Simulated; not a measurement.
A crystal relaxed with r2SCAN has space group P4_2/mnm (No. 136) and a = 4.622 Å, c = 3.046 Å.

```csv
atom,site,x,y,z
Mg,2a,0.5000,0.5000,0.5000
Xx,4f,0.8030,0.1970,0.5000
```

With r2SCAN the gap is 8.07 eV and direct, at Γ. The HSE06 gap is direct at Γ: 9.47 eV. Meshes: r2SCAN 6×6×8, HSE06 4×4×6. r2SCAN's ε∞ is 1.9 along x and y, 2.0 along z.

Question: Which element is Xx?
A. F
B. I
C. Cl
D. H

Answer: A. Xx is F: MgF₂ (P4_2/mnm) from a database structure. Around Mg lie 6 F at 1.98–1.99 Å; around F lie 3 Mg at 1.98–1.99 Å.

Spin-unpolarised throughout; all numbers are computed.

The meshes of the hybrids are coarse, so their gaps aren't converged to the digits shown.

Run times: 7 timed runs behind this (inputs of 6 atoms) took 3.3 to 50 s of wall time each (median 29 s), on 4 threads of Arm Neoverse V2. The hosts were shared, and the program was a development build.
